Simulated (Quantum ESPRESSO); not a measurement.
The system is LaC2.

```
CELL_PARAMETERS angstrom
-1.96700 1.96700 3.28600
1.96700 -1.96700 3.28600
1.96700 1.96700 -3.28600
ATOMIC_POSITIONS crystal
La 0.00000 0.00000 0.00000
C 0.59700 0.59700 0.00000
C 0.40300 0.40300 0.00000
```

```yaml
Program: Quantum ESPRESSO 7.5
Task: single point
Functional: PBE
Potentials_or_basis: SSSP 1.3 efficiency PBE
Cutoff: 748 eV
Density_cutoff: 5987 eV
k_mesh: 10 × 10 × 10
Occupations: fermi-dirac, width 0.05 eV
Spin: no spin polarisation
```

On this cell: pressure 2.5 GPa; largest force 1.291 eV/Å; band gap on the k mesh none (metal or under the smearing width).

The same run follows on a disturbed copy (atoms moved at random, drawn with an rms of 0.05 Å):

```
La C
1.0
    -1.96700    1.96700    3.28600
     1.96700   -1.96700    3.28600
     1.96700    1.96700   -3.28600
La C
1 2
Cartesian
  0.0027 -0.0396 -0.0087
  0.0189 -0.0361 3.9078
  -0.0197 0.0039 2.6208
```

Task: What changes?

Result: The energy (extrapolated to zero smearing) moves by -1.5 meV/atom; pressure 1.5 GPa; largest force 0.490 eV/Å; band gap on the k mesh none (metal or under the smearing width).

Forces on the atoms (eV/Å):
```
La  -0.019  0.139 -0.102
C   -0.089  0.032  0.480
C    0.108 -0.171 -0.379
```

Stress tensor (GPa, compression positive):
```
 1.15 -0.04  0.21
-0.04  1.13 -0.21
 0.21 -0.21  2.22
```

Caveats: forces of over 1 eV/Å show positions far from the minimum, so gaps and moduli don't describe the material at rest (some runs).

Cost: of two timed runs behind this (PBE single point; inputs of 3 atoms), the shorter took 2.2 min of wall time and the longer 10 min, on one thread of Arm Neoverse V2. Launch command: `OMP_NUM_THREADS=1 pw.x -in pw.in > pw.out`. The hosts were shared, so the times are rough.
